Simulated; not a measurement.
A plane-wave DFT run (scalar-relativistic PAW potentials unless the input names others): input and command.

```yaml
crystal:
  lattice:
    - [2.8336046379, 2.8336046379, 0.0]
    - [-2.8336046379, 2.8336046379, 0.0]
    - [0.0, 0.0, 5.9554119407]
  atoms:
    - { symbol: Al, position: [0.5, 0.0, 0.25] }
    - { symbol: Al, position: [0.0, 0.5, 0.25] }
    - { symbol: Al, position: [0.0, 0.5, 0.75] }
    - { symbol: Al, position: [0.5, 0.0, 0.75] }
    - { symbol: Cu, position: [0.0, 0.0, 0.5] }
    - { symbol: Cu, position: [0.5, 0.5, 0.0] }
basis:
  ecutwfc: 420
kpoints:
  mp_grid: { grid: [10, 10, 6] }
hamiltonian:
  xc: pbesol
scf:
  occupations: { method: methfessel_paxton, width: 5.0 }
  max_iter: 100
output:
  forces: true
  eigenvalues: true
  stress: true
```

```bash
dft run input.yaml --threads 1 --pin off --max-ram 2560MiB --backend cpu --events-out ev --progress --plain --runs-dir out
```

Abridged log:
```
Basis set: ecut = 420 eV, 1843 PW (Γ), exchange–correlation on 54×54×80 points (8 copies of the dense FFT grid, shifted against one another)
Bands: 65, of which v1, the nominal top of the filled ones, is band 25 counted from 1 (24 counted from 0)
Symmetry: 32 space group operations
k-points: 84 of 600
SCF iter   1: F=—  HF=-15273.689906 eV  |F-HF|=—  |Δ(HF+E_count)|=         —  Δρ=8.30e-3  dr2=5.28e-2  ethr=1.77e-3  ⟨swp⟩=9.4  Hψ=32268  notcnv=0
SCF iter   2: F=—  HF=-15273.685702 eV  |F-HF|=—  |Δ(HF+E_count)|=   4.20e-3  S|Δr|=    0.00e0  Δρ=2.94e-3  dr2=1.02e-2  ethr=1.06e-4  ⟨swp⟩=1.0  Hψ=6300  notcnv=0
SCF iter   3: F=—  HF=-15273.685199 eV  |F-HF|=—  |Δ(HF+E_count)|=   5.03e-4  S|Δr|=    0.00e0  Δρ=1.29e-3  dr2=2.49e-3  ethr=2.03e-5  ⟨swp⟩=1.0  Hψ=5460  notcnv=0
SCF iter   4: F=—  HF=-15273.685088 eV  |F-HF|=—  |Δ(HF+E_count)|=   1.11e-4  S|Δr|=    0.00e0  Δρ=2.18e-4  dr2=6.70e-5  ethr=4.98e-6  ⟨swp⟩=1.0  Hψ=5460  notcnv=0
SCF iter   5: F=—  HF=-15273.685010 eV  |F-HF|=—  |Δ(HF+E_count)|=   7.71e-5  S|Δr|=    0.00e0  Δρ=7.70e-5  dr2=8.53e-6  ethr=1.34e-7  ⟨swp⟩=1.0  Hψ=5477  notcnv=0
SCF iter   6: F=—  HF=-15273.685010 eV  |F-HF|=—  |Δ(HF+E_count)|=   5.87e-8  S|Δr|=    0.00e0  Δρ=2.81e-5  dr2=1.29e-6  ethr=1.71e-8  ⟨swp⟩=1.0  Hψ=5461  notcnv=0
SCF iter   7: F=—  HF=-15273.685010 eV  |F-HF|=—  |Δ(HF+E_count)|=   4.80e-7  S|Δr|=    0.00e0  Δρ=6.44e-6  dr2=3.08e-8  ethr=2.00e-10  ⟨swp⟩=5.0  Hψ=19625  notcnv=0
SCF iter   8: F=-15273.685010 eV  HF=-15273.685010 eV  |F-HF|=4.41e-9  |Δ(HF+E_count)|=   3.38e-8  S|Δr|=    0.00e0  Δρ=1.46e-6  dr2=1.43e-9  ethr=6.16e-11  ⟨swp⟩=3.0  Hψ=11030  notcnv=0
SCF 1 converged in 8 iterations: F = -15273.685010 eV  dr2 = 1.43e-9
SCF converged after 8 iterations
Stability not checked: this state was not tested for a lower state beside it, because cold or Methfessel-Paxton smearing, or corrected tetrahedra, fill the levels in a way that the test cannot read (fill_not_monotonic; see scf.lower_state_search)
Free energy (F): -15273.685010 eV
Harris-Foulkes:  -15273.685010 eV  (|F-HF|=4.41e-9)
Internal energy: -15277.286763 eV  (E = F + TS)
E sigma→0 (E₀):  -15274.585448 eV
Entropy (-TS):   3.601753 eV (600.292 meV/atom)
Fermi energy:    9.354514 eV
--- Forces (eV/Å), atoms counted from 1 ---
  atom   1  Al     0.00000000     0.00000000     0.00000000
  atom   2  Al     0.00000000     0.00000000     0.00000000
  atom   3  Al     0.00000000     0.00000000     0.00000000
  atom   4  Al     0.00000000     0.00000000     0.00000000
  atom   5  Cu     0.00000000     0.00000000     0.00000000
  atom   6  Cu     0.00000000     0.00000000     0.00000000
--- Stress (GPa, compression-positive) ---
        0.068934       0.000000       0.000000
        0.000000       0.068934       0.000000
        0.000000       0.000000      -3.078082
  P = ⅓ Tr σ = -0.9801 GPa (-9.801 kbar)
```

Find the fault.

The fault is a smearing of electronvolts (scf.occupations: {"method": "gaussian", "width": 0.1} → {"method": "methfessel_paxton", "width": 5.0}, the first being the value of the sound run). Setting it back cures it. The run converged all the same, with an energy at zero smearing 363 meV/atom above the reference's, pressure -0.98 GPa, largest force 0.000 eV/Å, no gap on the mesh, so convergence alone doesn't show that an input is right. A reference run on usual settings, whose relaxation ended at this geometry, converged, and the end of its own relaxation has pressure -1.70 GPa, largest force 0.000 eV/Å, no gap on the mesh (its cell was held, or driven to that pressure on purpose).

The run took 23 s on 1 thread of Intel(R) Xeon(R) Platinum 8259CL CPU @ 2.50GHz (Skylake/Cascade Lake), on a shared host, peak memory 0.68 GiB.